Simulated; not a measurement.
CdTe:

```
Te Cd
1.0
     0.00000    3.20500    3.20500
     3.20500    0.00000    3.20500
     3.20500    3.20500    0.00000
Te Cd
1 1
Direct
  0.75000 0.75000 0.75000
  0.00000 0.00000 0.00000
```

| Item | Value |
| --- | --- |
| Program | unnamed code |
| Task | relaxation of cell and atoms |
| Functional | RPBE |
| Potentials or basis | all-electron LAPW, scalar-relativistic |
| Basis error allowed | 0.001 eV/atom |
| k mesh | 7 × 7 × 7 |
| Occupations | fermi-dirac, width 0.05 eV |
| Spin | no spin polarisation |

At the start: volume 32.92 Å³/atom.

Task: Where does the relaxation end?

Result: Over 3 steps the energy falls by 82.0 meV/atom and the volume is 37.98 Å³/atom (+15.3 %); space group F-43m (No. 216, to 0.05 Å).

The path:
| step | energy change (eV) | largest force (eV/Å) | volume (Å³) |
| --- | --- | --- | --- |
| 1 | 0.0000 | 0.0000 | 65.84 |
| 2 | -0.1639 | 0.0000 | 75.95 |
| 3 | -0.1639 | 0.0000 | 75.95 |

Final structure:
```
Te Cd
1.0
     0.00000    3.36124    3.36124
     3.36124    0.00000    3.36124
     3.36124    3.36124    0.00000
Te Cd
1 1
Direct
  0.75000 0.75000 0.75000
  0.00000 0.00000 0.00000
```

Caveat: the volume moved by over 15 %.

Timing: the RPBE cell relaxation behind this (2 atoms in its input) took 34 s of wall time on one thread of Arm Neoverse V1, with a peak memory of 0.31 GiB. Command: `dft run input.yaml --threads 1 --pin off --max-ram 3072MiB --backend cpu --events-out ev --progress --plain --runs-dir out`. The host was shared with other jobs. The program was a development build.
